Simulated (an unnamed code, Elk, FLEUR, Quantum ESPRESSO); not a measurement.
## HgI2: programs and potentials compared

```
Hg I
1.0
     2.36680   -3.70415    0.00000
     2.36680    3.70415    0.00000
     0.00000    0.00000   13.94300
Hg I
2 4
Direct
  0.34140 0.65860 0.50390
  0.65860 0.34140 0.00390
  0.59310 0.40690 0.37110
  0.40690 0.59310 0.87110
  0.08940 0.91060 0.63680
  0.91060 0.08940 0.13680
```

Alike in all runs: task band structure; functional LDA; k mesh 7 × 7 × 2; occupations fermi-dirac, width 0.05 eV; no spin polarisation; no spin-orbit coupling. LDA stands for any of its common fits. Pressure is positive in compression and, in plane waves, holds the error of the finite cutoff. Gaps are the smaller of the mesh's and the band path's.

```tsv
program and potentials	plane-wave cutoff (eV)	notes	band gap (eV)	pressure (GPa)	largest force (eV/Å)
Elk, all-electron APW+lo	-	-	?	-	?
unnamed code, all-electron LAPW, scalar-relativistic	-	-	1.89	-1.41	0.126
FLEUR, all-electron, FLAPW	-	-	1.89	-	-
Quantum ESPRESSO, GBRV 1.5 LDA	612	-	1.88	-1.37	0.105
```

Problem. Estimate from the other rows what the run with Elk, all-electron APW+lo gave.

Solution. Band gap 1.88 eV; largest force 0.104 eV/Å. The other rows, which needn't bracket it: band gap 1.88 to 1.89; pressure -1.41 to -1.37; largest force 0.105 to 0.126.

Time and hardware (inputs of 6 atoms): LDA band structure in Quantum ESPRESSO, 2.8 min on 2 MPI ranks. The hosts were shared. The version of Quantum ESPRESSO was 7.5.
